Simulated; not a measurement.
Relaxed structure of CH3NH2 on the (100) surface of W, one molecule per 39.9 Å² (the molecule's atoms stand last):

```
CELL_PARAMETERS angstrom
6.31875 0.00000 0.00000
0.00000 6.31875 0.00000
0.00000 0.00000 26.53325
ATOMIC_POSITIONS crystal
W 0.25000 0.75000 0.30151
W 0.25000 0.25000 0.30151
W 0.75000 0.75000 0.30151
W 0.75000 0.25000 0.30151
W 0.50000 0.50000 0.36104
W 0.50000 0.00000 0.36104
W 0.00000 0.50000 0.36104
W 0.00000 0.00000 0.36104
W 0.75136 0.25132 0.42061
W 0.74839 0.74815 0.42069
W 0.24825 0.24828 0.42064
W 0.25220 0.75217 0.42064
W 0.99642 0.99469 0.48104
W 0.00423 0.50421 0.48087
W 0.50469 0.00454 0.48057
W 0.49463 0.49626 0.48098
W 0.27695 0.77720 0.53948
W 0.22003 0.22091 0.53710
W 0.72070 0.71976 0.53709
W 0.77978 0.27928 0.53764
C 0.38255 0.81116 0.65924
N 0.22556 0.73262 0.62228
H 0.40266 0.98196 0.65368
H 0.53501 0.73440 0.65127
H 0.33374 0.77801 0.69823
H 0.08014 0.80199 0.62810
H 0.20142 0.57199 0.62611
```

All numbers below come from an electronic-structure code, DFT PBE+D3(BJ), scalar-relativistic, plane waves, PAW. Settings: cutoff 420 eV, Γ-centred mesh 3×3×1 on the computed 27-atom cell, Gaussian smearing of 0.10 eV; no spin polarisation. A dipole correction removes the field between periodic images along c.

The slab and the molecular layer are also computed alone at these places.

**Question.** How does the adsorption energy per molecule split into interaction and deformation?

**Answer.** E_ads = -2.025 eV: interaction of the rigid parts -1.688 eV, deformation of the slab -0.361 eV, deformation of the molecule with its lateral interactions +0.023 eV.

**Question.** How much charge moves across the plane at z = 15.41 Å, midway between slab and molecule?

**Answer.** About 0.03 electrons a cell move up to the molecule; half the integral of |Δρ| is 0.56 e.

**Question.** How does the density difference (whole less rigid parts, positive where electrons gather), summed over the plane, run along c?

**Answer.** (z (Å), Δρ (e/Å)): (6.04, 0.002), (6.19, 0.002), (6.49, 0.003), (6.63, 0.004), (6.93, 0.003), (7.08, 0.001), (7.37, -0.008), (7.52, -0.011), (7.81, -0.002), (7.96, 0.003), (8.25, -0.002), (8.40, -0.004), (8.70, -0.002), (8.84, 0.001), (8.99, 0.003), (9.29, 0.003), (9.43, 0.002), (9.73, -0.001), (9.88, -0.003), (10.17, -0.003), (10.32, 0.001), (10.61, 0.005), (10.76, 0.001), (11.06, -0.004), (11.20, -0.002), (11.50, -0.020), (11.65, -0.026), (11.94, 0.000), (12.09, 0.017), (12.23, 0.030), (12.53, 0.052), (12.68, 0.050), (12.97, 0.001), (13.12, -0.030), (13.41, -0.057), (13.56, -0.036), (13.86, 0.027), (14.00, 0.010), (14.30, -0.031), (14.45, -0.012), (14.74, -0.076), (14.89, -0.107), (15.04, -0.071), (15.33, 0.109), (15.48, 0.176), (15.77, 0.192), (15.92, 0.133), (16.21, -0.041), (16.36, -0.022), (16.66, 0.078), (16.80, 0.013), (17.10, -0.092), (17.25, -0.107), (17.54, -0.066), (17.69, -0.041), (17.98, -0.013), (18.13, -0.009), (18.28, -0.011), (18.57, -0.018), (18.72, -0.019), (19.02, -0.014), (19.16, -0.011), (19.46, -0.006), (19.61, -0.004), (19.90, -0.002), (20.05, -0.001), (20.34, -0.001), (20.49, 0.000), (20.78, 0.000), (20.93, 0.000)

An atom lies near a switch of its D3 coefficient C6 between reference coordination numbers, so the dispersion energy changes steeply there and can make or shift the minimum.

Wall times, where recorded: PBE+D3(BJ) cell relaxation, 1.4 s; PBE+D3(BJ) single point (3 runs, 7 to 27 atoms), 7.1 to 50 s each; PBE+D3(BJ) relaxation (4 runs, 7 to 27 atoms), 23 s to 29 min each. They ran on 4 threads of various Intel Xeon processors. Launch command of the longest: `dft run input.yaml --threads 4 --pin off --max-ram 10240MiB --backend cpu --events-out ev --progress --plain --runs-dir out`. The times give a sense of scale, and aren't a controlled comparison. The hosts were shared, and the program was a development build.
